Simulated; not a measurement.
The system is GdRh.

```
Gd Rh
1.0
     3.43500    0.00000    0.00000
     0.00000    3.43500    0.00000
     0.00000    0.00000    3.43500
Gd Rh
1 1
Cartesian
  0.0000 0.0000 0.0000
  1.7175 1.7175 1.7175
```

| Quantity | Value |
| --- | --- |
| Program | unnamed code |
| Task | relaxation of cell and atoms |
| Functional | PBEsol |
| Potentials or basis | built-in PAW |
| Cutoff | 420 eV (not typed: the program's choice for these potentials) |
| k mesh | 8 × 8 × 8 |
| Occupations | fermi-dirac, width 0.05 eV |
| Spin | collinear spin, ferromagnetic start |
| Starting moments | [7.0, 0.6] μB |

At the start: volume 20.27 Å³/atom.

Problem. How do energy, volume and symmetry change on relaxing?

Solution. It ends after 4 steps and the volume is 19.75 Å³/atom (-2.5 %); space group Pm-3m (No. 221, to 0.05 Å); moment 7.01 μB per cell.

Step by step:
| step | energy change (eV) | largest force (eV/Å) | volume (Å³) |
| --- | --- | --- | --- |
| 1 | 0.0000 | 0.0000 | 40.53 |
| 2 | -0.0095 | 0.0000 | 39.57 |
| 3 | -0.0096 | 0.0000 | 39.50 |
| 4 | -0.0092 | 0.0000 | 39.50 |

Final structure:
```
CELL_PARAMETERS angstrom
3.40571 0.00000 0.00000
0.00000 3.40571 0.00000
0.00000 0.00000 3.40571
ATOMIC_POSITIONS crystal
Gd 0.00000 0.00000 0.00000
Rh 0.50000 0.50000 0.50000
```

Caveat: the plane-wave basis is chosen anew once the cell has moved, so the energies of steps on either side of that aren't comparable; without U or exact exchange the f levels are misplaced, which can shift volumes; the PAW data sets come from PBE, with cores solved anew for the run's functional, which leaves a small shift of forces and pressure.

Time and hardware: the PBEsol cell relaxation behind this (2 atoms in its input) needed 4.8 s of wall time on 2 threads of AMD EPYC 9R45 (Zen 5), with a peak memory of 0.44 GiB. Launch command: `dft run input.yaml --threads 2 --pin off --max-ram 5632MiB --backend cpu --events-out ev --progress --plain --runs-dir out`. The host was shared, and the program was a development build.
